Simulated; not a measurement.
Input and command of a calculation (plane waves; scalar-relativistic PAW potentials unless the input names others):

```yaml
crystal:
  lattice:
    - [3.0197396086, -4.2724936186, 0.0]
    - [3.0197396086, 4.2724936186, 0.0]
    - [0.0, 0.0, 3.0252126966]
  atoms:
    - { symbol: Mg, position: [0.5, 0.5, 0.0] }
    - { symbol: Mg, position: [0.0, 0.5, 0.5] }
    - { symbol: Mg, position: [0.5, 0.0, 0.5] }
    - { symbol: Zn, position: [0.0, 0.0, 0.0] }
    - { symbol: O, position: [0.2529805295, 0.7470194705, 0.0] }
    - { symbol: O, position: [0.7445561909, 0.7445561909, 0.5] }
    - { symbol: O, position: [0.2554438091, 0.2554438091, 0.5] }
    - { symbol: O, position: [0.7470194705, 0.2529805295, 0.0] }
basis:
  ecutwfc: 420
  ecutrho_ratio: 9
kpoints:
  mp_grid: { grid: [6, 6, 8], shift: [0.5, 0.5, 0.5] }
hamiltonian:
  xc: pbe
scf:
  occupations: { method: gaussian, width: 0.02 }
output:
  forces: true
  eigenvalues: true
  stress: true
```

```bash
dft run input.yaml --threads 4 --pin off --max-ram 9216MiB --backend cpu --events-out ev --progress --plain --runs-dir out
```

Abridged log:
```
Basis set: ecut = 420 eV, 1531 PW (Γ), exchange–correlation on 108×108×64 points (8 copies of the dense FFT grid, shifted against one another)
Bands: 41, of which v1, the nominal top of the filled ones, is band 33 counted from 1 (32 counted from 0)
Symmetry: 8 space group operations
k-points: 48 of 288
SCF iter   1: F=—  HF=-11368.988049 eV  |F-HF|=—  |Δ(HF+E_count)|=         —  Δρ=7.15e-4  dr2=1.49e-4  ethr=1.77e-3  ⟨swp⟩=6.1  Hψ=8358  notcnv=0  defer=4
SCF iter   2: F=—  HF=-11368.987869 eV  |F-HF|=—  |Δ(HF+E_count)|=   1.80e-4  Δρ=3.78e-4  dr2=5.04e-5  ethr=2.26e-7  ⟨swp⟩=2.2  Hψ=3994  notcnv=0  defer=94
SCF iter   3: F=—  HF=-11368.987991 eV  |F-HF|=—  |Δ(HF+E_count)|=   1.22e-4  Δρ=1.65e-4  dr2=1.17e-5  ethr=7.63e-8  ⟨swp⟩=2.0  Hψ=2630  notcnv=0  defer=19
automatic band count: iteration 3 solves 39 bands in place of 41: the levels show a gap, and the empty bands left out lie too high to hold charge; the band table lists the bands solved (type scf.n_extra_bands for more)
SCF iter   4: F=—  HF=-11368.988010 eV  |F-HF|=—  |Δ(HF+E_count)|=   1.96e-5  Δρ=4.83e-5  dr2=9.51e-7  ethr=1.78e-8  ⟨swp⟩=2.0  Hψ=2621  notcnv=0  defer=19
SCF iter   5: F=—  HF=-11368.988010 eV  |F-HF|=—  |Δ(HF+E_count)|=   4.51e-8  Δρ=1.50e-5  dr2=1.97e-7  ethr=1.44e-9  ⟨swp⟩=2.0  Hψ=2668  notcnv=0  defer=19
SCF iter   6: F=-11368.988010 eV  HF=-11368.988010 eV  |F-HF|=2.84e-9  |Δ(HF+E_count)|=   5.15e-8  Δρ=5.34e-6  dr2=2.67e-8  ethr=1.52e-10  ⟨swp⟩=6.8  Hψ=7154  notcnv=0
SCF 1 converged in 6 iterations: F = -11368.988010 eV  dr2 = 2.67e-8
SCF converged after 6 iterations
Free energy (F): -11368.988010 eV
Harris-Foulkes:  -11368.988010 eV  (|F-HF|=2.84e-9)
Internal energy: -11368.988010 eV  (E = F + TS)
E sigma→0 (E₀):  -11368.988010 eV
Fermi energy:    10.014583 eV
--- Forces (eV/Å), atoms counted from 1 ---
  atom   1  Mg     0.00000000     0.00000000     0.00000000
  atom   2  Mg     0.00000000     0.00000000     0.00000000
  atom   3  Mg     0.00000000     0.00000000     0.00000000
  atom   4  Zn     0.00000000     0.00000000     0.00000000
  atom   5  O      0.00000000    -0.00232003     0.00000000
  atom   6  O      0.00008431     0.00000000     0.00000000
  atom   7  O     -0.00008431     0.00000000     0.00000000
  atom   8  O      0.00000000     0.00232003     0.00000000
--- Stress (GPa, compression-positive) ---
       -0.034131       0.000000       0.000000
        0.000000      -0.020241       0.000000
        0.000000       0.000000      -0.019821
  P = ⅓ Tr σ = -0.0247 GPa (-0.247 kbar)
```

Apart from outputs, empty bands and the relaxation, which only the reference makes, the input differs from a reference run on usual settings in kpoints.mp_grid.shift: not typed → [0.5, 0.5, 0.5]; basis.ecutrho_ratio: not typed → 9. The reference, at the same geometry, ended its own course with pressure -0.02 GPa, largest force 0.002 eV/Å, gap on the mesh 3.18 eV. This run converged in 6 SCF iterations with an energy at zero smearing within 0.01 meV/atom of the reference's, pressure -0.02 GPa, largest force 0.002 eV/Å, gap on the mesh 3.56 eV.

Time: 2.4 s on 4 threads of Arm Neoverse V1, with other jobs on the host, peak memory 0.5 GiB.